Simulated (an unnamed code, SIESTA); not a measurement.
This is a calculation of B2Ru for SIESTA 5.4.2. Atoms were shifted at random by some hundredths of an Å from the given cell, which wasn't relaxed again for these runs. 

Contents of B2Ru.fdf:

```
SystemName                      B2Ru
SystemLabel                     B2Ru
NumberOfSpecies                 2
NumberOfAtoms                   6
%block ChemicalSpeciesLabel
  1  44 Ru
  2   5 B
%endblock ChemicalSpeciesLabel

LatticeConstant                 1.0 Ang
%block LatticeVectors
     2.8650000000     0.0000000000     0.0000000000
     0.0000000000     4.6450000000     0.0000000000
     0.0000000000     0.0000000000     4.0450000000
%endblock LatticeVectors
AtomicCoordinatesFormat         Fractional
%block AtomicCoordinatesAndAtomicSpecies
     0.4927550000     0.4913380000     0.1507220000  1  Ru
     0.0156610000    -0.0098280000     0.8496320000  1  Ru
     0.4902950000     0.6919870000     0.6417960000  2  B
     0.4955650000     0.3128420000     0.6402620000  2  B
     0.0060810000     0.1931740000     0.3505910000  2  B
    -0.0047390000     0.8187130000     0.3711250000  2  B
%endblock AtomicCoordinatesAndAtomicSpecies

%block kgrid.MonkhorstPack
    9   0   0  0.0
    0   6   0  0.0
    0   0   7  0.0
%endblock kgrid.MonkhorstPack
XC.Functional                   GGA
XC.Authors                      PBEsol
PAO.BasisSize                   DZP
PAO.EnergyShift                 0.003 Ry
Mesh.Cutoff                     800 Ry
OccupationFunction              FD
ElectronicTemperature           0.05 eV
MaxSCFIterations                120
SCF.MustConverge                false
SCF.Mixer.Method                Pulay
SCF.Mixer.Weight                0.25
SCF.Mixer.History               8
SCF.DM.Tolerance                5.0e-05
SCF.H.Tolerance                 1.0e-03 eV
WriteForces                     true
Charge.Mulliken                 end
%block PAO.Basis
  Ru 5
  n=4 0 2
    3.003 0.000
  n=5 0 2
    8.548 0.000
  n=4 1 2
    3.442 0.000
  n=5 1 1
    8.548
  n=4 2 2
    5.925 0.000
%endblock PAO.Basis
```

Potentials or basis: PseudoDojo 0.4 standard (PBEsol files), converted to PSML, two zetas on semicore shells, DZP (energy shift 0.003 Ry; two zetas on semicore shells).

Command:

```console
$ siesta B2Ru.fdf > B2Ru.out 2>&1
```

Question: Translate it to the unnamed code. Potentials or basis there: all-electron LAPW, scalar-relativistic.

Answer: As run (cutoffs and basis follow the program's own potentials, and thresholds, step limits or extra output files can differ):

The input input.yaml:

```yaml
crystal:
  lattice:
    - [2.865, 0.0, 0.0]
    - [0.0, 4.645, 0.0]
    - [0.0, 0.0, 4.045]
  atoms:
    - { symbol: Ru, position: [0.492755, 0.491338, 0.150722] }
    - { symbol: Ru, position: [0.015661, -0.009828, 0.849632] }
    - { symbol: B, position: [0.490295, 0.691987, 0.641796] }
    - { symbol: B, position: [0.495565, 0.312842, 0.640262] }
    - { symbol: B, position: [0.006081, 0.193174, 0.350591] }
    - { symbol: B, position: [-0.004739, 0.818713, 0.371125] }
kpoints:
  mp_grid: { grid: [9, 6, 7] }
scf:
  occupations: { method: fermi_dirac, width: 0.05 }
hamiltonian:
  xc: pbesol
  pseudopotentials: { kind: all_electron, lapw: { basis_error: 0.001 } }
output:
  forces: true
  stress: true
  eigenvalues: true
  populations: true
```

Potentials or basis: all-electron LAPW, scalar-relativistic.

Launch:

```sh
$ dft run input.yaml --threads 4 --pin off --max-ram 12288MiB --backend cpu --events-out ev --progress --plain --runs-dir out
```

Both were run:

|  | SIESTA | unnamed code |
| --- | --- | --- |
| Pressure | 0.5 GPa | -3.5 GPa |
| Largest force | 1.990 eV/Å | 1.715 eV/Å |

Where the unnamed code's input types no cutoff or centring, it takes its own default and a Γ-centred mesh.

The two runs disagree by more than potentials and bases usually give (in gap, levels, pressure or energy); the cause wasn't traced.

Pressure is positive in compression.

Wall-clock times with 6 atoms in the input: PBEsol single point in the unnamed code, 1.8 min on 4 threads, on Arm Neoverse V1. The times give a sense of scale. The hosts were shared, so the times are rough. The unnamed code was a development build.
